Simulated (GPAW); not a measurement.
Crystal: MnRh.

```xyz
2
Lattice="3.0440 0.0000 0.0000 0.0000 3.0440 0.0000 0.0000 0.0000 3.0440" Properties=species:S:1:pos:R:3 pbc="T T T"
Rh    1.5220    1.5220    1.5220
Mn    0.0000    0.0000    0.0000
```

Base run:

| Item | Value |
| --- | --- |
| Program | GPAW 26.7.0 |
| Functional | PBEsol |
| Potentials or basis | PAW data sets generated in the run's folder for this functional |
| Cutoff | 600 eV |
| Basis | pw |
| k mesh | 9 × 9 × 9 |
| Occupations | fermi-dirac, width 0.05 eV |
| Spin | collinear spin, ferromagnetic start, spin-orbit coupling |
| Starting moments | [0.6, 4.0] μB |

Its results: pressure -8.6 GPa; net moment 4.07 μB per cell; site moments Rh +0.51; Mn +3.39 μB.

Q: The run is repeated on the same cell with these changes: spin from collinear spin, ferromagnetic start, spin-orbit coupling to collinear spin, ferromagnetic start; hubbard terms from none to Mn d U = 6 eV. What comes out?

A: Pressure 12.7 GPa; net moment 4.80 μB per cell; site moments Rh +0.20; Mn +4.37 μB.

Several settings changed at once, so the effect can't be laid on one alone.

Caveats: spin-orbit coupling was added after a scalar SCF, so levels and gaps hold it while energy, forces, pressure and moments don't (some runs); the U is typed as a test and isn't derived for this compound (some runs).

Wall-clock times with 2 atoms in the input: PBEsol+U band structure, 87 s on one thread of Intel Xeon Platinum 8488C (Sapphire Rapids); PBEsol band structure, 99 s on one thread of Intel Xeon Platinum 8259CL (Skylake/Cascade Lake). Each time covers all that its run computed. The hosts were shared, so the times are rough.
